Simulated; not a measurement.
LuPO4: which input changes reach the field gradients?

Cell: an entry of the Crystallography Open Database (COD) (listed for 673 K).

Space group I4_1/amd:1 (No. 141); a = 6.8050, c = 5.9725 Å.

| site | Wyckoff | site symmetry | x | y | z |
| --- | --- | --- | --- | --- | --- |
| Lu | 4a | -4m2 | 0.0000 | 0.5000 | 0.2500 |
| P | 4b | -4m2 | 0.0000 | 0.0000 | 0.5000 |
| O | 16h | .m. | 0.0000 | 0.1775 | 0.3424 |

One atom of each set is listed; the run and its k-mesh use a cell of 12 atoms with edges of 5.66, 5.66, 5.66 Å.

Reference run. Computed with an electronic-structure code: DFT, PBE, plane waves and PAW, scalar-relativistic, 420 eV cutoff, Γ-centred 5×5×5 k-points, Fermi–Dirac smearing 0.02 eV.

It gives V_zz (10²¹ V/m²) O 8.76 (η 0.29), Lu -1.72 (η 0.00), P -0.32 (η 0.00). Each of these runs changes the input as listed (caps on SCF iterations aside):

A. hamiltonian.xc: pbe → revpbe
B. scf.NELM: not typed → 60

(1) Which of these changes matter for the gradients?

Results:

(1) 

| run | O V_zz (η) | Lu V_zz (η) | P V_zz (η) | largest change of a gradient tensor, all atoms | note |
| --- | --- | --- | --- | --- | --- |
| A | 8.84 (0.29) | -1.89 (0.00) | -0.32 (0.00) | 0.16 | converged |
| B | – | – | – | – | refused: unknown field `NELM` |

Run A moves a gradient tensor by up to 0.16, on Lu (V_zz from -1.72 to -1.89). Run B holds a keyword of another program.

On the reference run: At this cell the PBE pressure is 6 GPa, so with PBE the cell would grow if it were relaxed. The largest force is 1.1 eV/Å, so the atoms aren't at the calculated equilibrium and relaxing them would move these values. Without spin–orbit coupling the gradients at and beside Lu can be off by some per cent, at some sites by more.
